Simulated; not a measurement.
Runs of the program on Si. The typed cell holds 2 atoms: a = 2.610 Å, b = 2.865 Å, c = 4.641 Å, α = 97.92°, β = 100.20°, γ = 95.83°.

| share of exact exchange | gap on the mesh (eV) | pressure (GPa) | largest force (eV/Å) |
| --- | --- | --- | --- |
| 0.25 | none | (b) | 0.55 |
| 0.2 | none | -6.1 | 0.55 |
| 0.15 | none | -5.7 | 0.56 |
| 0.4 | none | (c) | 0.54 |
| 0.3 | none | (a) | 0.54 |
| 0.1 | none | -5.3 | 0.56 |
| 0.05 | none | -4.9 | 0.56 |
| 0.5 | none | -8.6 | 0.54 |

Alike in all rows: task single point; level HSE06 form with a typed share of exact exchange; potentials or basis built-in PAW; no spin polarisation; cell all atoms moved at random, sigma 0.1 Å a component, cell strained at random, sigma 0.1; k mesh 5 × 5 × 3; cutoff (eV) 420; smearing fermi-dirac 0.05 eV; the mesh is coarse, so values aren't converged.

Task: Estimate the missing entries.

Result: (a) -7.0; (b) -6.5; (c) -7.8.

Caveats: all runs use coarse meshes; the PAW data sets come from PBE, with cores solved anew for the run's functional, which leaves a small shift of forces and pressure; the thresholds are loose for stress.

A gap of «none» marks a metal or a gap under the smearing width.

Cost: 8 timed runs behind this (inputs of 2 atoms) needed 7.3 to 66 s of wall time each (median 30 s), on 2 threads of AMD EPYC 7R13 (Zen 3) or Intel Xeon Platinum 8259CL (Skylake/Cascade Lake), plus one NVIDIA H100 GPU for 6 of the runs. The hosts were shared, and the program was a development build.
